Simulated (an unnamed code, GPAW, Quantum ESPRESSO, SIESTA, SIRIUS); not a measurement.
## SrC2: programs and potentials compared

```
Sr C
1.0
    -2.05715    2.05715    3.38300
     2.05715   -2.05715    3.38300
     2.05715    2.05715   -3.38300
Sr C
1 2
Direct
  0.00000 0.00000 0.00000
  0.58800 0.58800 0.00000
  0.41200 0.41200 0.00000
```

Alike in all runs: task single point; functional PBEsol; k mesh 9 × 9 × 9; occupations fermi-dirac, width 0.05 eV; no spin polarisation; no spin-orbit coupling. Pressure is positive in compression and, in plane waves, holds the error of the finite cutoff.

```csv
program and potentials,plane-wave cutoff (eV),notes,pressure (GPa),largest force (eV/Å)
"unnamed code, all-electron LAPW, scalar-relativistic",-,-,4.99,6.593
"SIRIUS, PseudoDojo 0.4.1 PBEsol standard (scalar relativistic)",1127,-,5.23,6.851
"GPAW, PAW data sets generated for this functional",800,-,5.18,6.717
"SIESTA, files PseudoDojo sr-pbesol-0.4.1-standard, DZP (energy shift 0.003 Ry; two zetas on semicore shells; d shell added on Sr)",-,atomic basis,9.51,10.784
"Quantum ESPRESSO, GBRV 1.5 PBEsol",612,-,5.53,7.139
```

Force on atom 2 (C), eV/Å:

```
                                                                                                           program and potentials      x      y       z
                                                                                  unnamed, all-electron LAPW, scalar-relativistic  0.000  0.000   6.593
                                                                   SIRIUS, PseudoDojo 0.4.1 PBEsol standard (scalar relativistic)  0.000  0.000   6.851
                                                                                GPAW, PAW data sets generated for this functional  0.000  0.000   6.717
SIESTA, files PseudoDojo sr-pbesol-0.4.1-standard, DZP (energy shift 0.003 Ry; two zetas on semicore shells; d shell added on Sr)  0.000  0.000  10.784
                                                                                                Quantum ESPRESSO, GBRV 1.5 PBEsol  0.000  0.000   7.139
```

The pressure spans 4.99 (unnamed code, all-electron LAPW, scalar-relativistic) to 9.51 GPa (SIESTA, files PseudoDojo sr-pbesol-0.4.1-standard, DZP (energy shift 0.003 Ry; two zetas on semicore shells; d shell added on Sr)), with all-electron results at 4.99. The atoms of the given cell lie far from their minimum at this level. Rows in atomic bases carry the error of their basis and grid, which can be large.

Differences between rows come from potentials, basis sets and numerical settings, since the functional is the same but for its coding. Runs on potential files found faulty are left out.

Wall time with 3 atoms in the input: PBEsol single point in the unnamed code, 58 s on 2 threads. The hosts were shared with other jobs. The unnamed code was a development build. The version of Quantum ESPRESSO was 7.5.
